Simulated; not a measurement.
# Compressing CaFeAsF: a fit and a missing row

CaFeAsF, P4/nmm, a = 3.888 Å, c = 8.355 Å. The structure is a Materials Project entry; whether it is the stable form wasn't checked. The program: PBE, PAW, 420 eV, Γ-centred 10×10×4 mesh on 8 atoms, Gaussian smearing 0.10 eV; collinear spin, largest moment 0.1 μB. Shape and atoms are relaxed at each volume; pressure is positive in compression.

```tsv
V (Å³/atom)	P (GPa)
14.844	5.71
15.318	?
15.791	0.00
16.265	-2.24
16.739	-4.13
```

**Question.** Take V0 = 15.791 Å³/atom, fit the third-order Birch–Murnaghan form to the other rows, and predict the missing pressure.

**Answer.** With the Eulerian strain f = ½[(V0/V)^(2/3) − 1] and y = P/[3f(1 + 2f)^(5/2)], the form is the line y = B0 + 1.5 B0 (B0′ − 4) f. Rows (f, y): 0.02105, 81.6; -0.00976, 80.4; -0.01906, 79.6. Means f = -0.002590, y = 80.533; Σ(Δf)² = 0.0008815, ΣΔfΔy = 0.04154; the slope is their ratio. y = 80.66 + 47.13 f GPa, so B0 = 80.7 GPa and B0′ = 4 + 2 × (47.13)/(3 × 80.66) = 4.39. At V = 15.318, f = 0.01024, y = 81.14 and P = 2.62 GPa. The run gave 2.62 GPa, the same to the digits shown.

Cost: 5 runs of about 27 core-minutes in all, on AMD EPYC 7B13 (Zen 3) (shared hosts).